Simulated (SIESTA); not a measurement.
## MnSe in SIESTA: the effect of functional

MnSe:

```
CELL_PARAMETERS angstrom
0.00000 2.91000 2.91000
2.91000 0.00000 2.91000
2.91000 2.91000 0.00000
ATOMIC_POSITIONS crystal
Se 0.75000 0.75000 0.75000
Mn 0.00000 0.00000 0.00000
```

Alike in all runs:

* Program: SIESTA 5.4.2
* Task: band structure
* Basis: DZP (energy shift 0.003 Ry; two zetas on semicore shells)
* Grid cutoff: 800 Ry
* Energy shift: 0.003 Ry
* k mesh: 8 × 8 × 8
* Occupations: fermi-dirac, width 0.05 eV
* Spin: collinear spin, ferromagnetic start
* Starting moments: [0.0, 4.0] μB

```tsv
functional	potentials or basis	pressure (GPa)	moment (μB)
PBEsol	PseudoDojo 0.4 standard (PBEsol files)	0.3	4.91
LDA	PseudoDojo 0.4 standard (LDA files)	-2.4	4.85
AM05	PseudoDojo 0.4 standard (PBEsol files)	0.6	4.91
BLYP	PseudoDojo 0.4 standard (PBE files)	?	?
vdW-DF-cx	PseudoDojo 0.4 standard (PBE files)	0.9	4.91
```

**Question.** What does the run with functional BLYP give?

**Answer.** Pressure 5.4 GPa; moment 4.88 μB.

Caveats: short orbitals over semicore shells can move pressures by several GPa; the basis of atomic orbitals isn't converged, which shifts pressures, moduli and gaps; a cell with one magnetic atom can't hold antiferromagnetic order, which such compounds often take; the potentials were made for another functional, which shifts forces and pressure (some runs).

Wall time of the runs with 2 atoms in the input: BLYP band structure, 45 s; AM05 band structure, 52 s; LDA band structure, 57 s; PBEsol band structure, 58 s; vdW-DF-cx band structure, 78 s. They ran on one thread of Arm Neoverse V1 or Arm Neoverse V2. Launch command of the longest: `siesta MnSe.fdf > MnSe.out 2>&1`. Each time covers all that its run computed. The hosts were shared with other jobs.
